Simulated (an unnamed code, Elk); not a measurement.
Core levels of NaF

```
Na F
1.0
     0.00000    2.32330    2.32330
     2.32330    0.00000    2.32330
     2.32330    2.32330    0.00000
Na F
1 1
Direct
  0.00000 0.00000 0.00000
  0.50000 0.50000 0.50000
```

Atom numbers follow the list: Na1, F2.

The conventional cell has a = 4.647 Å, b = 4.647 Å, c = 4.647 Å, α = 90.00°, β = 90.00°, γ = 90.00°. Na (atom 1) is surrounded by 6 F at 2.32 Å. F (atom 2) has 6 Na at 2.32 Å as nearest neighbours.

Structure: COD 9007459, as refined from experiment and not relaxed.

All numbers below come from Elk 11.2.3 with local patches, DFT, PBE, all-electron APW+lo, Dirac cores, scalar-relativistic bands.

The runs use a Γ-centred 10×10×10 k mesh, Fermi–Dirac smearing of 0.0136 eV, R·Kmax = 8 on the mean sphere radius, lmax = 10, no spin polarisation; Elk's stock basis has no local orbital for empty d or f shells, so empty levels can lie too high; the unnamed code's LAPW agrees with Elk's plain run of this crystal within 0.15 eV in the gap (where the two part, Elk's levels and gaps are left out).

Levels are Kohn–Sham eigenvalues in eV below the valence-band top. Cores are solved by the Dirac equation on point nuclei, without Breit or QED terms; the bands are scalar-relativistic. These are initial-state values: measured binding energies are usually larger (except deep s levels of the heaviest atoms), while splittings and shifts carry over better.

Na1 (sphere radius 2.11 bohr, 10.03 e inside): 1s 1023.85

**Question.** List the core levels of F2.

**Answer.** 1s 650.60.

Shifts from these values (positive: deeper below the valence-band top) under changes of the run:

```csv
change,Na1 1s (eV),F2 1s (eV)
volume scaled by 0.97,-0.11,-0.01
functional AM05,-5.05,-3.86
volume scaled by 0.9405,-0.22,-0.02
volume scaled by 1.06,+0.21,+0.02
functional revPBE,+0.43,+0.30
```

Wall times with 2 atoms in the input: unnamed code, 7.8 s, on one thread of Intel Xeon Platinum 8375C (Ice Lake), where recorded. The times give a sense of scale. Some hosts were shared with other jobs. The unnamed code was a development build.
